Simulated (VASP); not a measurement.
Write the native input for VASP 6.6.1 that does the following.

* Task: relaxation of cell and atoms
* Functional: PBE
* Potentials or basis: VASP PAW PBE potentials, release 64 (Si, C)
* Cutoff: 600 eV
* k mesh: 10 × 10 × 10
* Occupations: fermi-dirac, width 0.05 eV
* Spin: no spin polarisation
* Target pressure: 30 GPa
* Further INCAR settings: ALGO = Fast; EDIFF = 1e-06; IBRION = 2; EDIFFG = -0.005; NSW = 60; ISIF = 3
* Target pressure: 30 GPa

The structure of SiC (Moissanite 3C) lies in POSCAR:

```
SiC
1.0
    0.0000000000      2.1790000000      2.1790000000
    2.1790000000      0.0000000000      2.1790000000
    2.1790000000      2.1790000000      0.0000000000
Si C
1 1
Direct
    0.0000000000      0.0000000000      0.0000000000
    0.7500000000      0.7500000000      0.7500000000
```

These files were run (other wordings do the same):

INCAR

```
SYSTEM = SiC
PREC = Accurate
ENCUT = 600
EDIFF = 1E-6
ISMEAR = -1
SIGMA = 0.05
LREAL = .False.
LASPH = .True.
NELM = 100
ALGO = Fast
ISIF = 3
LWAVE = .False.
LCHARG = .False.
GGA = PE
IBRION = 2
NSW = 60
EDIFFG = -0.005
PSTRESS = 300
```

KPOINTS

```
Automatic mesh
0
Gamma
  10 10 10
  0 0 0
```

Potentials or basis: VASP PAW PBE potentials, release 64 (Si, C).

The run is started by

```sh
$ cat potpaw_PBE.64/Si/POTCAR potpaw_PBE.64/C/POTCAR > POTCAR
$ mpirun -np 1 vasp_std > vasp.out
```

Results of the run:

- Relaxed volume: 9.37 Å³/atom
- Relaxed cell: a = 2.981 Å, b = 2.981 Å, c = 2.981 Å, α = 60.00°, β = 60.00°, γ = 60.00°
- Space group after relaxing (to 0.05 Å): F-43m (No. 216)
- Energy change on relaxing (the enthalpy is what falls): +94.7 meV/atom
- Ionic steps: 7
- Pressure after relaxing: 30.0 GPa
- Band gap on the k mesh: 1.26 eV, indirect (least direct gap 4.63 eV)

Caveat: the cell is relaxed towards a set pressure, so the enthalpy falls and the energy may rise.

It took 29 s on 1 thread of Intel(R) Xeon(R) 6975P-C (Granite Rapids) (shared host), peak memory 0.15 GiB.
